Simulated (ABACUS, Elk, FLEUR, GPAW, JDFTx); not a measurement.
## CdTe: energy against volume and a worked fit

```
Te Cd
1.0
     0.00000    3.20500    3.20500
     3.20500    0.00000    3.20500
     3.20500    3.20500    0.00000
Te Cd
1 1
Direct
  0.75000 0.75000 0.75000
  0.00000 0.00000 0.00000
```

The cell was scaled at fixed shape and fractions and run with JDFTx, PseudoDojo-SR-PBEsol-0.4.1-standard with smoothed tails, cutoff 1388 eV; PBEsol, k mesh 7 × 7 × 7 on the cell of 2 atoms, fermi-dirac occupations of 0.05 eV, no spin polarisation, no spin-orbit coupling. Energies are those that the program minimises, any entropy of the smearing included.

```tsv
V (Å³/atom)	energy over the lowest row (meV/atom)
30.9465	49.29
31.6050	30.23
32.2634	?
32.9218	6.92
33.5803	1.64
34.2387	0.00
34.8972	1.63
```

Question: Fit the third-order Birch-Murnaghan form, give V0, B0 and B′, and predict the energy left open.

Answer: With y = (V0/V)^(2/3), E = E0 + (9 V0 B0/16) [(y - 1)³ B′ + (y - 1)² (6 - 4y)]. Least squares through the rows shown give V0 = 34.2272 Å³/atom, E0 = 0.00 meV, B0 = 41.31 GPa (1 eV/Å³ = 160.218 GPa) and B′ = 4.82, with a largest miss of 0.01 meV. At V = 32.2634 the form with these constants gives 16.29 meV; the run gave 16.29 meV an atom. Other set-ups at this level, from all their volumes (Å³/atom, GPa): ABACUS, PseudoDojo NC SR 0.4.1 PBEsol standard, plane waves: V0 34.226, B0 41.38; Elk, all-electron APW+lo, large basis: V0 34.182, B0 40.93; FLEUR, all-electron, FLAPW: V0 34.166, B0 41.67; GPAW, PAW data sets generated for this functional: V0 33.868, B0 42.01. Measured volume: 34.02 Å³/atom at 300 K (a printed reference work), so the fit lies +0.6 % from it. The runs are for a static lattice.

Wall time of the runs with 2 atoms in the input, where recorded: PBEsol equation of state in GPAW, 1.7 min on one thread of Arm Neoverse V2. The times give a sense of scale. The hosts were shared with other jobs, which can slow a run.
